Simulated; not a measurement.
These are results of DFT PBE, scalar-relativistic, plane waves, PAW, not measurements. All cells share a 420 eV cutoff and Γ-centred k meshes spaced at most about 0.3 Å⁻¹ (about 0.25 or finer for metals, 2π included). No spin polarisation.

All energies are static (0 K, no zero-point motion).

Task: Which of these relaxed structures of BPd3 is the lowest in energy?
1.

```
CELL_PARAMETERS angstrom
3.77092 0.00000 0.00000
0.00000 3.77092 0.00000
0.00000 0.00000 3.77092
ATOMIC_POSITIONS crystal
B 0.00000 0.00000 0.00000
Pd 0.00000 0.50000 0.50000
Pd 0.50000 0.00000 0.50000
Pd 0.50000 0.50000 0.00000
```

2.

```
CELL_PARAMETERS angstrom
4.32705 0.00000 0.00000
0.00000 4.32705 0.00000
0.00000 0.00000 2.88175
ATOMIC_POSITIONS crystal
B 0.00000 0.00000 0.00000
Pd 0.50000 0.50000 0.00000
Pd 0.50000 0.00000 0.50000
Pd 0.00000 0.50000 0.50000
```

3.

```
CELL_PARAMETERS angstrom
4.80268 0.00000 0.00000
0.00000 4.80268 0.00000
0.00000 0.00000 4.80268
ATOMIC_POSITIONS crystal
B 0.00000 0.00000 0.00000
B 0.50000 0.50000 0.50000
Pd 0.00000 0.50000 0.25000
Pd 0.00000 0.50000 0.75000
Pd 0.25000 0.00000 0.50000
Pd 0.75000 0.00000 0.50000
Pd 0.50000 0.75000 0.00000
Pd 0.50000 0.25000 0.00000
```

4.

```
CELL_PARAMETERS angstrom
0.00000 2.99144 2.99144
2.99144 0.00000 2.99144
2.99144 2.99144 0.00000
ATOMIC_POSITIONS crystal
B 0.00000 0.00000 0.00000
Pd 0.75000 0.75000 0.75000
Pd 0.25000 0.25000 0.25000
Pd 0.50000 0.50000 0.50000
```

Result: 4. The next of these, cell 1, lies 11 meV/atom higher. Forms: cell 4 BiF3 (D0_3) type, Fm-3m; cell 1 Cu3Au (L1_2) type, Pm-3m; cell 2 P4/mmm; cell 3 A15 type, Pm-3n. Counting Pd atoms around B (those within 1.25 times the shortest such distance or 1.15 times the sum of covalent radii; a plus sign parts nearer from farther groups; the shortest distance is added where it is long for a bond): cell 4 has B 8+6; cell 1 has B 12 from 2.7 Å; cell 2 has B 8+4; cell 3 has B 12 from 2.7 Å. All come from invented guesses. The lowest form computed isn't among them: it has space group Pnma (No. 62), 13.0 Å³/atom, is reached from a cell as deposited in COD and lies 0.68 eV/atom below the best shown. Even the lowest of the cells shown lies +0.41 eV/atom against the elements.

For metals, differences of a few meV/atom aren't resolved. Cells relaxed within their symmetry can be saddle points. Some structure types and database cells were kept out of the candidates from the start, so a known form may be missing.
